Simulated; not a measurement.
**Fe, bcc: geometry optimisation**

Level of theory: DFT, RPBE, plane waves (420 eV) with PAW, scalar-relativistic. The PAW files were generated under PBE, with cores re-solved for the functional.

k-point mesh 15×15×15, Fermi-Dirac smearing 0.1 eV, no spin polarisation. Cell and atoms relax.

Starting structure:

```yaml
crystal:
  lattice:
    - [-1.43325, 1.43325, 1.43325]
    - [1.43325, -1.43325, 1.43325]
    - [1.43325, 1.43325, -1.43325]
  atoms:
    - { symbol: Fe, position: [0.0, 0.0, 0.0] }
hamiltonian:
  xc: rpbe
  pseudopotentials:
    kind: paw
    paw:
      Fe: "pseudopotentials/Fe.paw"
basis:
  ecutwfc: 420
  fft_grid_basis: typed
kpoints:
  mp_grid: { grid: [15, 15, 15], shift: [0, 0, 0] }
magnetization:
  spin_polarized: false
scf:
  occupations: { method: fermi_dirac, width: 0.1 }
relax:
  max_steps: 60
  f_tol: 0.01
  cell: {}
```

**Question.** What cell does the relaxation end in?

**Answer.** Im-3m with a = 2.782 Å; 10.77 Å³ per atom against 11.78 at the start (-8.6 %).

**Question.** How much energy does the relaxation gain?

**Answer.** 61.1 meV per atom.

Path of the relaxation (the plane waves are chosen anew near the end, which can shift the energy a little):

| step | E − E(final) (meV/atom) | V (Å³/atom) | P (GPa) | max force (eV/Å) |
| --- | --- | --- | --- | --- |
| 0 | 61.09 | 11.777 | -17.82 | 0.000 |
| 1 | 5.98 | 11.077 | -6.55 | 0.000 |
| 2 | -0.57 | 10.707 | 1.32 | 0.000 |
| 3 | -0.77 | 10.767 | -0.07 | 0.000 |
| 4 | -0.77 | 10.764 | 0.00 | 0.000 |
| 5 | 0.00 | 10.764 | 0.09 | 0.000 |
| 6 | 0.00 | 10.768 | 0.00 | 0.000 |
| 7 | 0.00 | 10.768 | 0.00 | 0.000 |

Spin polarisation is off here; a magnetic state may lie lower.

Timing: the RPBE relaxation behind this needed 12 s (wall time) on one thread (processor not recorded). The program was a development build.
